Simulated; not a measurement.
Starting structure of a cell relaxation (symmetry kept):

Space group P6_3/mmc (No. 194). a = 3.432 Å, b = 3.432 Å, c = 24.556 Å, α = 90.00°, β = 90.00°, γ = 120.00°
| atom | site | symmetry | x | y | z |
| --- | --- | --- | --- | --- | --- |
| Ta | 2b | -6m2 | 0.0000 | 0.0000 | 0.2500 |
| Ta | 2a | -3m. | 0.0000 | 0.0000 | 0.0000 |
| Se | 4f | 3m. | 0.6667 | 0.3333 | 0.1819 |
| Se | 4f | 3m. | 0.3333 | 0.6667 | 0.0681 |

Level of theory: DFT LDA, scalar-relativistic, plane waves, PAW.

Cutoff 420 eV; k points 12×12×2 on the computed 12-atom cell (Γ-centred); Gaussian smearing, width 0.10 eV; no spin polarisation.

Question: What does it relax to?

Answer: The volume decreases by 0.60 Å³/atom to 20.27 Å³/atom, and the energy falls by 7.4 meV/atom. Final structure:
```cif
data_structure
_symmetry_space_group_name_H-M 'P 1'
_symmetry_Int_Tables_number 1
_cell_length_a 3.3972
_cell_length_b 3.3972
_cell_length_c 24.3328
_cell_angle_alpha 90.000
_cell_angle_beta 90.000
_cell_angle_gamma 120.000
_cell_volume 243.20
loop_
_atom_site_label
_atom_site_type_symbol
_atom_site_fract_x
_atom_site_fract_y
_atom_site_fract_z
_atom_site_occupancy
Ta1 Ta 0.00000 0.00000 0.25000 1
Ta2 Ta 0.00000 0.00000 0.75000 1
Ta3 Ta 0.00000 0.00000 0.00000 1
Ta4 Ta 0.00000 0.00000 0.50000 1
Se1 Se 0.66667 0.33333 0.18201 1
Se2 Se 0.33333 0.66667 0.68201 1
Se3 Se 0.66667 0.33333 0.31799 1
Se4 Se 0.33333 0.66667 0.81799 1
Se5 Se 0.33333 0.66667 0.06810 1
Se6 Se 0.66667 0.33333 0.56810 1
Se7 Se 0.33333 0.66667 0.43190 1
Se8 Se 0.66667 0.33333 0.93190 1
```

Course of the relaxation (steps run on the plane waves of an earlier cell, and the basis is chosen afresh near the end, so energy and pressure can step there; trial steps that raised the energy were taken back; energies are free energies):

```json
{"step": "1", "E − E_final (meV/atom)": "7.4", "largest force component (eV/Å)": "0.435", "P (GPa)": "-3.67", "V (Å³/atom)": "20.87"}
{"step": "2", "E − E_final (meV/atom)": "16.8", "largest force component (eV/Å)": "0.516", "P (GPa)": "6.14", "V (Å³/atom)": "19.34"}
{"step": "3", "E − E_final (meV/atom)": "0.1", "largest force component (eV/Å)": "0.036", "P (GPa)": "-0.21", "V (Å³/atom)": "20.39"}
{"step": "4", "E − E_final (meV/atom)": "0.0", "largest force component (eV/Å)": "0.058", "P (GPa)": "0.14", "V (Å³/atom)": "20.13"}
{"step": "5", "E − E_final (meV/atom)": "-0.1", "largest force component (eV/Å)": "0.001", "P (GPa)": "0.00", "V (Å³/atom)": "20.27"}
{"step": "6", "E − E_final (meV/atom)": "0.0", "largest force component (eV/Å)": "0.001", "P (GPa)": "0.00", "V (Å³/atom)": "20.27"}
```

Spin–orbit coupling is left out, which can shift energies with elements as heavy as these. The cell holds layers, and where no dispersion correction was added their binding is poorly described.

Cost: 1 run of about 6.4 core-minutes, on Arm Neoverse V2 (shared hosts).